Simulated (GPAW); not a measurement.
# In: relaxation of cell and atoms with PBEsol

The system is In.

```
In
1.0
    -1.62547    1.62547    2.47370
     1.62547   -1.62547    2.47370
     1.62547    1.62547   -2.47370
In
1
Cartesian
  0.0000 0.0000 0.0000
```

- Program: GPAW 26.7.0
- Task: relaxation of cell and atoms
- Functional: PBEsol
- Potentials or basis: PAW data sets generated in the run's folder for this functional
- Cutoff: 600 eV
- Basis: pw
- k mesh: 10 × 10 × 10
- Occupations: fermi-dirac, width 0.05 eV
- Spin: no spin polarisation
- Maxiter: 150
- Optimizer: BFGS
- Fmax: 0.02 eV/Å
- Max steps: 60
- Convergence: density=1e-05 forces=0.0001

```json
{
  "Relaxed volume": "25.36 Å³/atom",
  "Relaxed cell": "a = 3.299 Å, b = 3.299 Å, c = 3.299 Å, α = 120.08°, β = 120.08°, γ = 89.86°",
  "Space group after relaxing (to 0.05 Å)": "Fm-3m (No. 225)",
  "Energy gained by relaxing": "15.0 meV/atom",
  "Ionic steps": "5",
  "Pressure after relaxing": "0.0 GPa",
  "Band gap on the k mesh": "none (metal or under the smearing width)"
}
```

The path:
| step | energy change (eV) | largest force (eV/Å) | pressure (GPa) | volume (Å³) |
| --- | --- | --- | --- | --- |
| 1 | 0.0000 | 0.0000 | -1.31 | 26.14 |
| 2 | -0.0036 | 0.0000 | -0.95 | 25.90 |
| 3 | -0.0112 | 0.0000 | 0.91 | 24.89 |
| 4 | -0.0125 | 0.0000 | 0.79 | 24.95 |
| 5 | -0.0150 | 0.0000 | -0.01 | 25.36 |

Final structure:
```
In
1.0
    -1.64745    1.64745    2.33551
     1.64745   -1.64745    2.33551
     1.64745    1.64745   -2.33551
In
1
Direct
  0.00000 0.00000 0.00000
```

Levels at points of the mesh, in eV from the Fermi level:
| k point | band 4 | band 5 | band 6 | band 7 | band 8 | band 9 |
| --- | --- | --- | --- | --- | --- | --- |
| (0.00, 0.00, 0.00) | -14.23 | -14.23 | -9.70 | 10.88 | 10.88 | 10.89 |
| (0.50, 0.00, 0.50) | -14.06 | -14.05 | -4.26 | -3.48 | 8.64 | 8.69 |
| (0.50, 0.50, 0.00) | -14.01 | -14.01 | -2.27 | -1.94 | 4.12 | 4.13 |
| (0.50, 0.50, 0.50) | -14.01 | -14.01 | -2.30 | -1.98 | 4.16 | 4.16 |

Run time: 68 s on 1 thread of Arm Neoverse V2, with other jobs on the host, peak memory 0.21 GiB.

Caveat: the real-space grid changes only in steps as the cell moves.
